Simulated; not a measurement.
Zn2SeS:

```xyz
4
Lattice="3.9093 0.0000 0.0000 0.0000 3.9093 0.0000 0.0000 0.0000 5.5221" Properties=species:S:1:pos:R:3 pbc="T T T"
Se    0.0000    0.0000    2.7611
Zn    0.0000    1.9546    1.3084
Zn    1.9546    0.0000    4.2137
S     1.9546    1.9546    0.0000
```

The cell comes from a database or a generator and needn't be the stable form of this composition.

Base run:

| Quantity | Value |
| --- | --- |
| Program | unnamed code |
| Functional | LDA |
| Potentials or basis | all-electron LAPW, scalar-relativistic |
| Cutoff | 292 eV |
| Density cutoff | 1169 eV |
| Basis error allowed | 0.002 eV/atom |
| k mesh | 7 × 7 × 5 |
| Occupations | fermi-dirac, width 0.05 eV |
| Spin | no spin polarisation |

Its results: band gap on the k mesh 1.37 eV, direct; pressure -3.6 GPa; largest force 0.009 eV/Å.

Task: The run is repeated on the same cell with these changes: functional from LDA to r2SCAN. What comes out?

Result: Band gap on the k mesh 2.18 eV, direct; pressure 0.1 GPa; largest force 0.006 eV/Å.

r2SCAN gives the wider gap, since meta-GGAs in the generalised Kohn-Sham scheme recover part of the derivative discontinuity.

Not every run made on this cell is shown here.

Wall times with 4 atoms in the input: LDA band structure, 44 s; r2SCAN band structure, 49 s. They ran on 2 threads of Arm Neoverse V2. Launch command: `dft run input.yaml --threads 2 --pin off --max-ram 8192MiB --backend cpu --events-out ev --progress --plain --runs-dir out`. This isn't a like-for-like benchmark. The hosts were shared with other jobs. The program was a development build.
